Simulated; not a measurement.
SrC2 (I4/mmm) from a database structure (r2SCAN geometry), in the program:

```
CELL_PARAMETERS angstrom
-2.05048 2.05048 3.40293
2.05048 -2.05048 3.40293
2.05048 2.05048 -3.40293
ATOMIC_POSITIONS crystal
Sr 0.00000 0.00000 0.00000
C 0.40796 0.40796 0.00000
C 0.59204 0.59204 0.00000
```

G0W0@r2SCAN with 215 empty bands, a screening cutoff of 140 eV and a 4×4×4 mesh (PAW, contour deformation) gives 3.770 eV over the mesh points, from an r2SCAN gap of 2.025 eV; it sums over 224 bands with 203 plane waves in the screening and a wave cutoff of 500 eV. The G0W0 figures hold for the stated bands, cutoff and mesh and aren't extrapolated. Calculated for a static, non-magnetic cell.

Q: Another run gave a Kohn-Sham gap of 1.708 eV and a G0W0 gap of 3.471 eV, summing over 224 bands with 203 plane waves in the screening and a wave cutoff of 420 eV. What was changed?

A: Starting point PBE, with them a wave cutoff of 420 eV. The Kohn-Sham gap has moved while bands and screening basis stay; the higher wave cutoff is that of a meta-GGA.

Q: Estimate the gap with starting point LDA, with them a wave cutoff of 420 eV.

A: 3.413 eV (-0.357 eV), from a Kohn-Sham gap of 1.548 eV.

Q: Estimate the gap with starting point HSE06, with them a wave cutoff of 420 eV.

A: 4.125 eV (+0.355 eV), from a Kohn-Sham gap of 2.969 eV.

Q: Estimate the gap with potentials of the kind norm-conserving, with them a wave cutoff of 1200 eV.

A: 3.785 eV (+0.015 eV), from a Kohn-Sham gap of 2.044 eV.

Time and hardware: 5 timed runs behind this (inputs of 3 atoms) needed 39 to 95 s of wall time each (median 50 s), on 2 threads of AMD EPYC 7B13 (Zen 3). Launch command: `dft run input.yaml --threads 2 --pin off --max-ram 3686MiB --backend cpu --events-out ev --progress --plain --runs-dir out`. The hosts were shared with other jobs. The program was a development build.
